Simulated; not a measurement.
# A vibration from a frozen displacement in YOF

All numbers below come from DFT PBE, scalar-relativistic, plane waves, PAW. Settings: plane waves to 420 eV, k-mesh 6×6×8 (Γ-centred), Gaussian smearing 0.05 eV. No spin polarisation. Energies are free energies at this smearing, counted from the undisturbed cell; pressure is positive in compression.

The starting cell (relaxed at this level; it needn't be the usual structure):

```xyz
6
Lattice="3.2984 -1.9098 -0.2542 3.2984 1.9098 -0.2542 -1.7086 0.0000 6.5197" Properties=species:S:1:pos:R:3 pbc="T T T"
Y     3.6798    0.0000    4.6832
Y     1.2084    0.0000    1.3279
O    -0.6751    0.0000    5.5803
O     5.5633    0.0000    0.4309
F     1.3986    0.0000    3.7902
F     3.4895    0.0000    2.2210
```

Every Y atom is moved by x along the Cartesian unit vector (0.707, -0.707, 0.000); the cell and all other atoms stay fixed. The cell's volume is 80.48 Å³; the moved atoms weigh 177.812 u together and the others 69.995 u. Some rows repeat others by symmetry and weren't run.

| x (Å) | ΔE (meV/cell) | total force on the moved atoms along the move (eV/Å) | pressure (GPa) |
| --- | --- | --- | --- |
| -0.5000 | 2160.42 | 10.8780 | 17.2822 |
| -0.4375 | 1553.81 | 8.5998 | 12.9573 |
| -0.3750 | 1077.74 | 6.6913 | 9.3336 |
| -0.3125 | 710.86 | 5.0970 | 6.3664 |
| -0.2500 | 435.21 | 3.7632 | 4.0107 |
| -0.1875 | 236.13 | 2.6380 | 2.2266 |
| -0.1250 | 102.18 | 1.6704 | 0.9794 |
| -0.0625 | 25.13 | 0.8086 | 0.2423 |
| 0.0000 | 0.00 | 0.0000 | -0.0014 |
| 0.0625 | 25.13 | -0.8086 | 0.2423 |
| 0.1250 | 102.18 | -1.6704 | 0.9794 |
| 0.1875 | 236.13 | -2.6380 | 2.2266 |
| 0.2500 | 435.21 | -3.7632 | 4.0107 |
| 0.3125 | 710.86 | -5.0970 | 6.3664 |
| 0.3750 | 1077.74 | -6.6913 | 9.3336 |
| 0.4375 | 1553.81 | -8.5998 | 12.9573 |
| 0.5000 | 2160.42 | -10.8780 | 17.2822 |

What frequency belongs to this motion?

The force constant is k = −dF/dx = 12.937 eV/Å², from the parabola through x = -0.0625, 0 and 0.0625. In every cell the moved atoms swing against the rest, so the mass is μ = m₁m₂/(m₁ + m₂) = 50.224 u, and ν̃ = 521.5 cm⁻¹ × √(|k|/μ) = 265 cm⁻¹. The pattern needn't be a normal mode: ν̃² is then a weighted mean of the squared nonzero frequencies at the zone centre of this cell, taken without macroscopic field, so it lies between the lowest and the highest of them.

How far does the harmonic law reach?

At x = -0.500 Å, kx²/2 = 1617.15 meV against the computed 2160.42 meV (+33.6 %): the well stiffens in this direction at large amplitude.

The pressure changes with x². What does that say about the frequency under compression?

With E = k(V)x²/2, k ∝ V^(−2γ) and x scaling with the cell as V^(1/3), P − P0 = −∂E/∂V = (2γ − 2/3) ΔE/V. At x = 0.1250 Å, V(P − P0) = 80.48 × 0.98079 / 160.2 eV = 492.66 meV and ΔE = 102.18 meV, so γ = 1/3 + V(P − P0)/(2ΔE) = 2.74. This is the Grüneisen parameter of the motion under uniform scaling of the cell: shrinking the cell evenly by 1 % in volume raises the frequency by about 2.74 %.

Cost: 9 runs of about 2.1 core-minutes in all, on Intel Xeon 6975P-C (Granite Rapids) (shared hosts).